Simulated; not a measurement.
**BeCl₂: reading a single point**

```
Cl Be
1.0
     0.00000    0.00000    5.26310
     5.32150    0.00000    0.00000
     2.66075    4.93736   -2.63155
Cl Be
4 2
Direct
  0.11171 0.09529 0.22342
  0.88829 0.90471 0.77658
  0.38829 0.31871 0.77658
  0.61171 0.68129 0.22342
  0.25000 0.00000 0.00000
  0.75000 0.00000 0.00000
```

The numbers come from plane-wave PAW DFT: PBEsol, no spin polarisation, 420 eV, 6×6×6 Γ-centred k points, gaussian occupations (width 0.2676 eV). Nothing was relaxed.

**Electronic structure.** The gap is 6.31 eV, indirect (the least direct gap found is 6.58 eV).
**Stress.** The pressure is -0.9 GPa (compression positive), so with the atoms held at these fractions the cell would first shrink.
**Formation energy.** -1.48 eV an atom against the elements' usual phases (free molecules for gases, crystals otherwise, with no correction for O₂ or N₂), so it is bound against them; other compounds may still compete. Relaxing would lower it.
**Charges.** Bader charges in e: Be +1.68, Cl -0.84. In the mean Be gives up most and Cl takes most.
**Forces.** The largest is on Cl1 (and as large on other atoms): 0.26 eV/Å, components (-0.18, -0.19, 0.00). It makes 40° with the line to a nearest neighbour, Be6 at 2.04 Å, pointing towards it.

Origin: a database entry at a rescaled volume. Caveats: wide smearing.

Run time, from a saved density: 50 s on 1 thread of Arm Neoverse V2, on a shared host, peak memory 0.41 GiB. The time holds forces, stress, Bader, DOS, bands, ELF.
